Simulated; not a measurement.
Before relaxation, 1 C2H4 a cell, flat, over a bridge Ga-As site (GaAs, F-43m (No. 216), (1 1 1) face):

```xyz
22
Lattice="8.1252 0.0000 0.0000 -4.0626 7.0366 0.0000 0.0000 0.0000 22.1464" Properties=species:S:1:pos:R:3 pbc="T T T"
As    4.0626    0.0000    8.0000
As    2.0313    3.5183    8.0000
As    0.0000    0.0000    8.0000
As   -2.0313    3.5183    8.0000
Ga   -2.0313    5.8639    8.8293
Ga    0.0000    2.3455    8.8293
Ga    2.0313    5.8639    8.8293
Ga    4.0626    2.3455    8.8293
As    2.0313    5.8639   11.5835
As    4.0626    2.3455   11.5835
As   -2.0313    5.8639   11.5835
As    0.0000    2.3455   11.5835
Ga    0.0000    4.6911   12.0901
Ga    2.0313    1.1728   12.0901
Ga    4.0626    4.6911   12.0901
Ga    6.0939    1.1728   12.0901
C     1.0157    1.7592   14.9501
C    -0.2968    1.9809   14.9501
H     1.7108    2.5925   14.9501
H     1.3984    0.7437   14.9501
H    -0.9918    1.1476   14.9501
H    -0.6795    2.9964   14.9501
```

Computed with an electronic-structure code, DFT PBE, scalar-relativistic, plane waves, PAW. Cutoff 420 eV; k points 2×2×1 on the computed 22-atom cell (Γ-centred); Gaussian smearing, width 0.05 eV; no spin polarisation. The cell repeats along c with a dipole correction in the vacuum.

Atoms 1, 2, 3, 4, 5, 6, 7, 8 (counted from 1) are held. The cell is fixed. Force threshold 0.04 eV/Å.

Q: Where does it end?

A: The energy falls by 0.306 eV in 41 steps, to:

```
CELL_PARAMETERS angstrom
8.12520 0.00000 0.00000
-4.06260 7.03663 0.00000
0.00000 0.00000 22.14637
ATOMIC_POSITIONS crystal
As 0.50000 0.00000 0.36123
As 0.50000 0.50000 0.36123
As 0.00000 0.00000 0.36123
As 0.00000 0.50000 0.36123
Ga 0.16667 0.83333 0.39868
Ga 0.16667 0.33333 0.39868
Ga 0.66667 0.83333 0.39868
Ga 0.66667 0.33333 0.39868
As 0.66713 0.83387 0.52360
As 0.66638 0.33348 0.52257
As 0.16743 0.83459 0.52293
As 0.16732 0.33341 0.52273
Ga 0.33277 0.66666 0.54496
Ga 0.33385 0.16735 0.54872
Ga 0.83420 0.66659 0.54508
Ga 0.83418 0.16818 0.54512
C 0.42156 0.17177 0.68878
C 0.24488 0.14407 0.68744
H 0.54505 0.31279 0.69519
H 0.44954 0.05438 0.68344
H 0.12148 0.00285 0.68099
H 0.21687 0.26134 0.69274
```

The end is the local minimum or symmetric point that this start leads to. The slab is only 4.1 Å thick, so the energy isn't converged with thickness.

Cost: 1 run of about 28 core-minutes, on Intel Xeon Platinum 8488C (Sapphire Rapids) (shared hosts).